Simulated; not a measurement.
TlI: computed DOS

```cif
data_structure
_symmetry_space_group_name_H-M 'Pm-3m'
_symmetry_Int_Tables_number 221
_cell_length_a 4.2382
_cell_length_b 4.2382
_cell_length_c 4.2382
_cell_angle_alpha 90.000
_cell_angle_beta 90.000
_cell_angle_gamma 90.000
_cell_volume 76.13
loop_
_atom_site_label
_atom_site_type_symbol
_atom_site_symmetry_multiplicity
_atom_site_Wyckoff_symbol
_atom_site_fract_x
_atom_site_fract_y
_atom_site_fract_z
_atom_site_occupancy
Tl1 Tl 1 a 0.00000 0.00000 0.00000 1
I1 I 1 b 0.50000 0.50000 0.50000 1
```

The runs use the primitive cell with vectors (4.238, 0.000, 0.000), (0.000, 4.238, 0.000), (0.000, 0.000, 4.238) Å, to which the k mesh refers.

The cell is the one relaxed in the Materials Project (mp-23197), not relaxed further here; entries there can be hypothetical.

No spin–orbit coupling, which matters for the heavy atoms here.

Method: DFT, PBE, all-electron LAPW, scalar-relativistic.

The runs use a Γ-centred 6×6×6 k mesh, Fermi–Dirac smearing of 0.01 eV, basis error target 0.5 meV/atom, no spin polarisation.

States per eV and cell, averaged over 0.4 eV, from -5.3 to 5.7 eV, with energies (bin centres) from the valence-band top; empty bins are left out. The partial columns, the largest 4 alone, are projections on Löwdin-orthogonalised atomic shells (those that the program's projection atoms carry: the occupied ones and, for some elements, an empty d or f shell; other empty shells have no column), summed over atoms of an element. Weights on diffuse s and p shells depend on that basis and aren't pure angular character.

| E (eV) | total | I 5p | Tl 6p | Tl 6s | I 5s |
| --- | --- | --- | --- | --- | --- |
| -5.2 | 0.76 | 0.18 | 0.03 | 0.54 | 0.01 |
| -4.8 | 2.59 | 0.44 | 0.15 | 1.92 | 0.08 |
| -4.4 | 1.09 | 0.14 | 0.08 | 0.86 | 0.01 |
| -4.0 | 0.46 | 0.03 | 0.03 | 0.39 | 0.00 |
| -3.6 | 0.10 | 0.00 | 0.00 | 0.10 | 0.00 |
| -2.4 | 0.46 | 0.33 | 0.12 | 0.00 | 0.00 |
| -2.0 | 2.42 | 1.83 | 0.50 | 0.06 | 0.01 |
| -1.6 | 2.66 | 2.00 | 0.45 | 0.18 | 0.02 |
| -1.2 | 2.54 | 2.02 | 0.27 | 0.21 | 0.01 |
| -0.8 | 3.04 | 2.61 | 0.21 | 0.19 | 0.01 |
| -0.4 | 3.56 | 3.14 | 0.10 | 0.28 | 0.01 |
| 0.0 | 0.33 | 0.27 | 0.00 | 0.05 | 0.00 |
| 2.0 | 0.05 | 0.00 | 0.05 | 0.00 | 0.00 |
| 2.4 | 0.41 | 0.03 | 0.36 | 0.00 | 0.01 |
| 2.8 | 0.86 | 0.09 | 0.69 | 0.01 | 0.03 |
| 3.2 | 2.14 | 0.28 | 1.64 | 0.03 | 0.10 |
| 3.6 | 2.16 | 0.32 | 1.61 | 0.03 | 0.08 |
| 4.0 | 1.64 | 0.25 | 1.24 | 0.03 | 0.04 |
| 4.4 | 1.61 | 0.25 | 1.23 | 0.02 | 0.01 |
| 4.8 | 1.60 | 0.22 | 1.26 | 0.01 | 0.01 |
| 5.2 | 2.98 | 0.27 | 2.51 | 0.02 | 0.01 |
| 5.6 | 1.36 | 0.11 | 1.13 | 0.00 | 0.00 |

Question: Which of the resolved shells contributes most in the top eV of the valence band?

Answer: I 5p, with 87 % of all states there; Tl 6s follows with 7 %.

The run behind this (2 atoms in its input) took 11 s of wall time on one thread (processor not recorded). The program was a development build.
